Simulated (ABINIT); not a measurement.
Crystal: HgSe.

```
CELL_PARAMETERS angstrom
0.00000 2.90461 2.90461
2.90461 0.00000 2.90461
2.90461 2.90461 0.00000
ATOMIC_POSITIONS crystal
Hg 0.00000 0.00000 0.00000
Se 0.50000 0.50000 0.50000
```

Measurements of this composition are mostly on another form, of space group No. 216.

Base run:

```yaml
Program: ABINIT 10.8.3 (patched build)
Functional: BLYP
Potentials_or_basis: JTH PAW PBE v2.0
Cutoff: 626 eV
k_mesh: 8 × 8 × 8
Occupations: fermi-dirac, width 0.05 eV
Spin: no spin polarisation
```

Its results: band gap on the k mesh none (metal or under the smearing width); pressure 4.5 GPa.

Problem. After a change of settings the same cell gave: band gap on the k mesh none (metal or under the smearing width); pressure 1.2 GPa. Which change was it?
A. functional from BLYP to revPBE
B. functional from BLYP to PW91
C. functional from BLYP to PBE
D. functional from BLYP to LDA

Solution. A.

Caveats: the PAW data sets were made with another functional, which shifts forces and pressure a little.

Time and hardware: 9 timed runs behind this (inputs of 2 atoms) needed 58 to 95 s of wall time each (median 75 s), on one thread of Arm Neoverse N1. For example: PBE single point, 58 s; PW91 single point, 95 s. The times give a sense of scale, and aren't a controlled comparison. The hosts were shared with other jobs.
